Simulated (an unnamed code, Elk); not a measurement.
## GaNi: Fourier components of the all-electron density

```xyz
2
Lattice="2.8776 0.0000 0.0000 0.0000 2.8776 0.0000 0.0000 0.0000 2.8776" Properties=species:S:1:pos:R:3 pbc="T T T"
Ga    0.0000    0.0000    0.0000
Ni    1.4388    1.4388    1.4388
```

Atoms are numbered in the order listed.

Structure from Materials Project entry mp-1941 (possibly hypothetical), not relaxed further.

Spin polarisation is left out, and whether a magnetic state lies lower isn't shown here.

All numbers below come from DFT, PBE, all-electron APW+lo, Dirac cores, scalar-relativistic bands (Elk 11.2.3 with local patches).

Numerical set-up: a Γ-centred 10×10×10 k mesh, Fermi–Dirac smearing of 0.0816 eV, R·Kmax = 8 on the mean sphere radius, lmax = 10, no spin polarisation; the unnamed code's LAPW agrees with Elk's plain run of this crystal in finding no gap (where the two part, Elk's levels and gaps are left out).

|F| is in electrons for the cell listed above (2 atoms), for atoms at rest (no thermal factor, no anomalous dispersion); h k l refer to that cell's reciprocal vectors, one member of each set of equal d and |F|.

(1) List the first reflections with d and |F|.

(2) What is F(000)?

Results:

(1) 
```csv
h k l,count,d (Å),sin θ/λ (1/Å),F modulus (e)
1 0 0,6,2.8776,0.174,2.58
0 1 -1,12,2.0348,0.246,43.64
1 1 -1,8,1.6614,0.301,2.74
2 0 0,6,1.4388,0.348,36.91
1 0 2,24,1.2869,0.389,2.70
1 1 2,24,1.1748,0.426,32.29
0 2 -2,12,1.0174,0.491,28.77
1 2 -2,24,0.9592,0.521,2.38
0 3 0,6,0.9592,0.521,2.38
3 0 -1,24,0.9100,0.549,26.03
3 1 1,24,0.8676,0.576,2.18
2 -2 2,8,0.8307,0.602,23.85
2 3 0,24,0.7981,0.626,1.99
1 -2 -3,48,0.7691,0.650,22.09
0 4 0,6,0.7194,0.695,20.67
2 -2 -3,24,0.6979,0.716,1.63
4 0 1,24,0.6979,0.716,1.62
4 1 -1,24,0.6783,0.737,19.48
3 3 0,12,0.6783,0.737,19.47
3 3 1,24,0.6602,0.757,1.47
2 4 0,24,0.6434,0.777,18.48
2 4 -1,48,0.6279,0.796,1.33
2 -3 3,24,0.6135,0.815,17.63
2 -4 -2,24,0.5874,0.851,16.92
3 4 0,24,0.5755,0.869,1.10
5 0 0,6,0.5755,0.869,1.08
```

(2) The number of electrons in the cell, 59.

Wall time of the runs with 2 atoms in the input: unnamed code, 47 s on one thread of Arm Neoverse V1. Some hosts were shared, and the unnamed code was a development build.
